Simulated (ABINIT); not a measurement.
# TiRh3 (Pm-3m) in ABINIT: equation of state with r2SCAN

Aim: the equation of state of TiRh3 with r2SCAN.

Everything below comes from runs of ABINIT 10.8.3 (patched build). Logs are shortened: lines on timing, memory, paths and dates and some standing lists are left out, and cuts for length are marked. The log counts tension as positive stress, the text compression.

## Step 1: The structure

It takes space group Pm-3m (No. 221, cubic). Conventional cell: a = 3.822 Å, b = 3.822 Å, c = 3.822 Å, α = 90.00°, β = 90.00°, γ = 90.00°. Rh (site symmetry 4/mmm) is surrounded by 8 Rh at 2.70 Å and 4 Ti at 2.70 Å. Ti (site symmetry m-3m) is surrounded by 12 Rh at 2.70 Å.

## Step 2: Equation of state, r2SCAN

The input, run.abi:

```
# Datasets: one volume each
ndtset 7
scalecart1 3*0.9795861087
scalecart2 3*0.9864848297
scalecart3 3*0.9932883884
scalecart4 3*1.0000000000
scalecart5 3*1.0066227096
scalecart6 3*1.0131594038
scalecart7 3*1.0196128224

# Pseudopotentials
pp_dirpath "./"
pseudos "Rh.GGA_PBE-JTH.xml, Ti.GGA_PBE-JTH.xml"

# Structure
acell 3*1.0 Angstrom
rprim
     3.8220000000     0.0000000000     0.0000000000
     0.0000000000     3.8220000000     0.0000000000
     0.0000000000     0.0000000000     3.8220000000
ntypat 2
znucl 45 22
natom 4
typat 1 1 1 2
xred
     0.5000000000     0.5000000000     0.0000000000
     0.5000000000     0.0000000000     0.5000000000
     0.0000000000     0.5000000000     0.5000000000
     0.0000000000     0.0000000000     0.0000000000

# Plane-wave basis
ecut 19.0
pawecutdg 38.0

# k points
kptopt 1
ngkpt 7 7 7
nshiftk 1
shiftk 0.0 0.0 0.0

# Exchange and correlation
ixc -497498
usekden 1
pawxcdev 0

# Bands and occupations
nband 38
occopt 3
tsmear 0.05 eV

# SCF cycle
nstep 100
tolvrs 1.0e-7

# Output
iomode 3
prtwf 0
prtden 0
prteig 0
prtebands 0
```

Potentials or basis: JTH PAW PBE v2.0.

Command:

```console
$ mpirun --bind-to none -np 4 abinit run.abi > log 2>&1
```

run.abo:

```text
.Version 10.8.3 of ABINIT
 DATASET    1 : space group Pm -3 m (#221); Bravais cP (primitive cubic)
================================================================================
 Values of the parameters that define the memory need for DATASET  1.
     intxc =       0    ionmov =       0      iscf =      17    lmnmax =      18
     lnmax =       6     mgfft =      30  mpssoang =       3    mqgrid =    3001
     natom =       4  nloc_mem =       2    nspden =       1   nspinor =       1
    nsppol =       1      nsym =      48    n1xccc =       1    ntypat =       2
    occopt =       3   xclevel =       2
       mpw =        1418          nfft =       27000          nkpt =          20
Pmy_natom=         1
 PAW method is used; the additional fine FFT grid is defined by:
   mgfftf=        40    nfftf =     64000
================================================================================
================================================================================
[... 77 lines left out ...]
================================================================================
 Values of the parameters that define the memory need for DATASET  7.
     intxc =       0    ionmov =       0      iscf =      17    lmnmax =      18
     lnmax =       6     mgfft =      30  mpssoang =       3    mqgrid =    3001
     natom =       4  nloc_mem =       2    nspden =       1   nspinor =       1
    nsppol =       1      nsym =      48    n1xccc =       1    ntypat =       2
    occopt =       3   xclevel =       2
       mpw =        1592          nfft =       27000          nkpt =          20
Pmy_natom=         1
 PAW method is used; the additional fine FFT grid is defined by:
   mgfftf=        45    nfftf =     91125
================================================================================
================================================================================

--------------------------------------------------------------------------------
------------- Echo of variables that govern the present computation ------------
--------------------------------------------------------------------------------
 -outvars: echo values of preprocessed input variables --------
            acell      1.8897261259E+00  1.8897261259E+00  1.8897261259E+00 Bohr
              amu      1.02905500E+02  4.78800000E+01
             ecut      1.90000000E+01 Hartree
              ixc     -497498
           jdtset        1    2    3    4    5    6    7
         kptrlatt        7    0    0      0    7    0      0    0    7
          kptrlen1     4.95256527E+01
          kptrlen2     4.98744364E+01
          kptrlen3     5.02184089E+01
          kptrlen4     5.05577328E+01
          kptrlen5     5.08925620E+01
          kptrlen6     5.12230424E+01
          kptrlen7     5.15493126E+01
            natom           4
            nband          38
           ndtset           7
            ngfft          30      30      30
          ngfftdg1         40      40      40
          ngfftdg2         40      40      40
          ngfftdg3         40      40      40
          ngfftdg4         45      45      45
          ngfftdg5         45      45      45
          ngfftdg6         45      45      45
          ngfftdg7         45      45      45
             nkpt          20
            nstep         100
             nsym          48
           ntypat           2
           occopt           3
        pawecutdg      3.80000000E+01 Hartree
         pawxcdev           0
           prtden           0
        prtebands           0
           prteig           0
          prtkden           1
            prtwf           0
            rprim1     3.7439781075E+00  0.0000000000E+00  0.0000000000E+00
                       0.0000000000E+00  3.7439781075E+00  0.0000000000E+00
                       0.0000000000E+00  0.0000000000E+00  3.7439781075E+00
            rprim2     3.7703450191E+00  0.0000000000E+00  0.0000000000E+00
                       0.0000000000E+00  3.7703450191E+00  0.0000000000E+00
                       0.0000000000E+00  0.0000000000E+00  3.7703450191E+00
            rprim3     3.7963482205E+00  0.0000000000E+00  0.0000000000E+00
                       0.0000000000E+00  3.7963482205E+00  0.0000000000E+00
                       0.0000000000E+00  0.0000000000E+00  3.7963482205E+00
            rprim4     3.8220000000E+00  0.0000000000E+00  0.0000000000E+00
                       0.0000000000E+00  3.8220000000E+00  0.0000000000E+00
                       0.0000000000E+00  0.0000000000E+00  3.8220000000E+00
            rprim5     3.8473119961E+00  0.0000000000E+00  0.0000000000E+00
                       0.0000000000E+00  3.8473119961E+00  0.0000000000E+00
                       0.0000000000E+00  0.0000000000E+00  3.8473119961E+00
            rprim6     3.8722952413E+00  0.0000000000E+00  0.0000000000E+00
                       0.0000000000E+00  3.8722952413E+00  0.0000000000E+00
                       0.0000000000E+00  0.0000000000E+00  3.8722952413E+00
            rprim7     3.8969602072E+00  0.0000000000E+00  0.0000000000E+00
                       0.0000000000E+00  3.8969602072E+00  0.0000000000E+00
                       0.0000000000E+00  0.0000000000E+00  3.8969602072E+00
          spgroup         221
           tolvrs      1.00000000E-07
           tsmear      1.83746611E-03 Hartree
            typat      1  1  1  2
          usekden           1
           useylm           1
           xangst1     1.8719890537E+00  1.8719890537E+00  0.0000000000E+00
                       1.8719890537E+00  0.0000000000E+00  1.8719890537E+00
                       0.0000000000E+00  1.8719890537E+00  1.8719890537E+00
                       0.0000000000E+00  0.0000000000E+00  0.0000000000E+00
           xangst2     1.8851725096E+00  1.8851725096E+00  0.0000000000E+00
                       1.8851725096E+00  0.0000000000E+00  1.8851725096E+00
                       0.0000000000E+00  1.8851725096E+00  1.8851725096E+00
                       0.0000000000E+00  0.0000000000E+00  0.0000000000E+00
           xangst3     1.8981741102E+00  1.8981741102E+00  0.0000000000E+00
                       1.8981741102E+00  0.0000000000E+00  1.8981741102E+00
                       0.0000000000E+00  1.8981741102E+00  1.8981741102E+00
                       0.0000000000E+00  0.0000000000E+00  0.0000000000E+00
           xangst4     1.9110000000E+00  1.9110000000E+00  0.0000000000E+00
                       1.9110000000E+00  0.0000000000E+00  1.9110000000E+00
                       0.0000000000E+00  1.9110000000E+00  1.9110000000E+00
                       0.0000000000E+00  0.0000000000E+00  0.0000000000E+00
           xangst5     1.9236559980E+00  1.9236559980E+00  0.0000000000E+00
[... 24 lines left out ...]
                       3.6112666266E+00  0.0000000000E+00  3.6112666266E+00
                       0.0000000000E+00  3.6112666266E+00  3.6112666266E+00
                       0.0000000000E+00  0.0000000000E+00  0.0000000000E+00
            xcart5     3.6351829968E+00  3.6351829968E+00  0.0000000000E+00
                       3.6351829968E+00  0.0000000000E+00  3.6351829968E+00
                       0.0000000000E+00  3.6351829968E+00  3.6351829968E+00
                       0.0000000000E+00  0.0000000000E+00  0.0000000000E+00
            xcart6     3.6587887424E+00  3.6587887424E+00  0.0000000000E+00
                       3.6587887424E+00  0.0000000000E+00  3.6587887424E+00
                       0.0000000000E+00  3.6587887424E+00  3.6587887424E+00
                       0.0000000000E+00  0.0000000000E+00  0.0000000000E+00
            xcart7     3.6820937576E+00  3.6820937576E+00  0.0000000000E+00
                       3.6820937576E+00  0.0000000000E+00  3.6820937576E+00
                       0.0000000000E+00  3.6820937576E+00  3.6820937576E+00
                       0.0000000000E+00  0.0000000000E+00  0.0000000000E+00
             xred      5.0000000000E-01  5.0000000000E-01  0.0000000000E+00
                       5.0000000000E-01  0.0000000000E+00  5.0000000000E-01
                       0.0000000000E+00  5.0000000000E-01  5.0000000000E-01
                       0.0000000000E+00  0.0000000000E+00  0.0000000000E+00
            znucl       45.00000   22.00000

================================================================================

 chkinp: Checking input parameters for consistency, jdtset=   1.

 chkinp: Checking input parameters for consistency, jdtset=   2.
[... 36 lines left out ...]
 getcut: wavevector=  0.0000  0.0000  0.0000  ngfft=  40  40  40
         ecut(hartree)=     38.000   => boxcut(ratio)=   2.03737

--- Pseudopotential description ------------------------------------------------
- pspini: atom type   1  psp file is ./Rh.GGA_PBE-JTH.xml
 Pseudopotential format is: paw10
 basis_size (lnmax)=  6 (lmn_size= 18), orbitals=   0   0   1   1   2   2
 Spheres core radius: rc_sph= 2.21251062
 Shapefunction is SIN type: shapef(r)=[sin(pi*r/rshp)/(pi*r/rshp)]**2
 Radius for shape functions =  2.00372819
 Compensation charge density is not taken into account in XC energy/potential

- pspini: atom type   2  psp file is ./Ti.GGA_PBE-JTH.xml
 Pseudopotential format is: paw10
 basis_size (lnmax)=  6 (lmn_size= 18), orbitals=   0   0   1   1   2   2
 Spheres core radius: rc_sph= 2.30802695
 Shapefunction is BESSEL type: shapef(r,l)=aa(1,l)*jl(q(1,l)*r)+aa(2,l)*jl(q(2,l)*r)
 Radius for shape functions =  2.01037111
 Compensation charge density is not taken into account in XC energy/potential

   5.76776493E+03                                ecore*ucvol(ha*bohr**3)
--------------------------------------------------------------------------------

================================================================================

--- !BeginCycle
iteration_state: {dtset: 1, }
solver: {iscf: 17, nstep: 100, nline: 4, wfoptalg: 10, }
tolerances: {tolvrs: 1.00E-07, }
...
[... 1524 lines left out ...]
-Cartesian components of stress tensor (GPa)         [Pressure= -1.2623E+01 GPa]
- sigma(1 1)=  1.26229922E+01  sigma(3 2)=  0.00000000E+00
- sigma(2 2)=  1.26229922E+01  sigma(3 1)=  0.00000000E+00
- sigma(3 3)=  1.26229922E+01  sigma(2 1)=  0.00000000E+00

== END DATASET(S) ==============================================================
================================================================================

 -outvars: echo values of variables after computation  --------
            acell      1.8897261259E+00  1.8897261259E+00  1.8897261259E+00 Bohr
           etotal1    -3.4199830027E+02
           etotal2    -3.4200236329E+02
           etotal3    -3.4200471611E+02
           etotal4    -3.4200538538E+02
           etotal5    -3.4200508170E+02
           etotal6    -3.4200352392E+02
           etotal7    -3.4200104133E+02
            fcart1    -0.0000000000E+00 -0.0000000000E+00 -0.0000000000E+00
                      -0.0000000000E+00 -0.0000000000E+00 -0.0000000000E+00
                      -0.0000000000E+00 -0.0000000000E+00 -0.0000000000E+00
                      -0.0000000000E+00 -0.0000000000E+00 -0.0000000000E+00
            fcart2    -0.0000000000E+00 -0.0000000000E+00 -0.0000000000E+00
                      -0.0000000000E+00 -0.0000000000E+00 -0.0000000000E+00
                      -0.0000000000E+00 -0.0000000000E+00 -0.0000000000E+00
                      -0.0000000000E+00 -0.0000000000E+00 -0.0000000000E+00
            fcart3    -0.0000000000E+00 -0.0000000000E+00 -0.0000000000E+00
                      -0.0000000000E+00 -0.0000000000E+00 -0.0000000000E+00
[... 66 lines left out ...]
                       1.9110000000E+00  0.0000000000E+00  1.9110000000E+00
                       0.0000000000E+00  1.9110000000E+00  1.9110000000E+00
                       0.0000000000E+00  0.0000000000E+00  0.0000000000E+00
           xangst5     1.9236559980E+00  1.9236559980E+00  0.0000000000E+00
                       1.9236559980E+00  0.0000000000E+00  1.9236559980E+00
                       0.0000000000E+00  1.9236559980E+00  1.9236559980E+00
                       0.0000000000E+00  0.0000000000E+00  0.0000000000E+00
           xangst6     1.9361476207E+00  1.9361476207E+00  0.0000000000E+00
                       1.9361476207E+00  0.0000000000E+00  1.9361476207E+00
                       0.0000000000E+00  1.9361476207E+00  1.9361476207E+00
                       0.0000000000E+00  0.0000000000E+00  0.0000000000E+00
           xangst7     1.9484801036E+00  1.9484801036E+00  0.0000000000E+00
                       1.9484801036E+00  0.0000000000E+00  1.9484801036E+00
                       0.0000000000E+00  1.9484801036E+00  1.9484801036E+00
                       0.0000000000E+00  0.0000000000E+00  0.0000000000E+00
             xred      5.0000000000E-01  5.0000000000E-01  0.0000000000E+00
                       5.0000000000E-01  0.0000000000E+00  5.0000000000E-01
                       0.0000000000E+00  5.0000000000E-01  5.0000000000E-01
                       0.0000000000E+00  0.0000000000E+00  0.0000000000E+00
 Calculation completed.
```

Run time: 15 min. Hardware: 4 MPI ranks of Intel Xeon Platinum 8259CL at 2.50GHz (Skylake/Cascade Lake), shared host; peak memory 0.56 GiB.

What came out:

| Property | Result |
| --- | --- |
| Equilibrium volume | 13.99 Å³/atom (rough: see the caveat) |
| Bulk modulus | 243 GPa (rough) |

Energy against volume, from the lowest point:
```tsv
volume (Å³/atom)	energy (meV/atom)
13.120	48.20
13.399	20.56
13.678	4.55
13.958	0.00
14.237	2.07
14.516	12.66
14.795	29.55
```

Caveat: pressures at fixed basis lie under the slope of the energies; the fit is doubtful: noisy points or a state that changes with volume; the PAW data sets were made with another functional, which shifts forces and pressure a little.
